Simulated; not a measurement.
Crystal: YC2.

```
Y C
1.0
    -1.83855    1.83855    3.09410
     1.83855   -1.83855    3.09410
     1.83855    1.83855   -3.09410
Y C
1 2
Cartesian
  0.0000 0.0000 0.0000
  0.0000 0.0000 3.7432
  0.0000 0.0000 2.4450
```

- Program: an electronic-structure code
- Task: single point
- Functional: PBEsol
- Potentials or basis: built-in PAW
- Cutoff: 420 eV (not typed: the program's choice for these potentials)
- k mesh: 10 × 10 × 10
- Occupations: fermi-dirac, width 0.05 eV
- Spin: no spin polarisation

On this cell: pressure -3.6 GPa; largest force 0.152 eV/Å; band gap on the k mesh none (metal or under the smearing width).

The same run follows on a disturbed copy (atoms moved at random, drawn with an rms of 0.05 Å):

```
Y C
1.0
    -1.83855    1.83855    3.09410
     1.83855   -1.83855    3.09410
     1.83855    1.83855   -3.09410
Y C
1 2
Direct
  0.00290 0.98726 0.99608
  0.61059 0.60825 0.99871
  0.38413 0.38665 0.99504
```

What changes?

The energy (extrapolated to zero smearing) moves by +49.5 meV/atom; pressure -8.5 GPa; largest force 3.594 eV/Å; band gap on the k mesh none (metal or under the smearing width).

Forces in eV/Å, atoms in the order of the input:
```
Y    0.194 -0.176  0.140
C   -0.082 -0.016 -3.594
C   -0.112  0.192  3.454
```

Stress tensor (GPa, compression positive):
```
 -3.98  -0.11   0.00
 -0.11  -3.98  -0.10
  0.00  -0.10 -17.45
```

Caveats: the PAW data sets come from PBE, with cores solved anew for the run's functional, which leaves a small shift of forces and pressure.

Time and hardware: of two timed runs behind this (PBEsol single point; inputs of 3 atoms), the shorter took 1.3 s of wall time and the longer 11 s, on 2 threads of Intel Xeon Platinum 8488C (Sapphire Rapids). Launch command: `dft run input.yaml --threads 2 --pin off --max-ram 5632MiB --backend cpu --events-out ev --progress --plain --runs-dir out`. The hosts were shared, and the program was a development build.
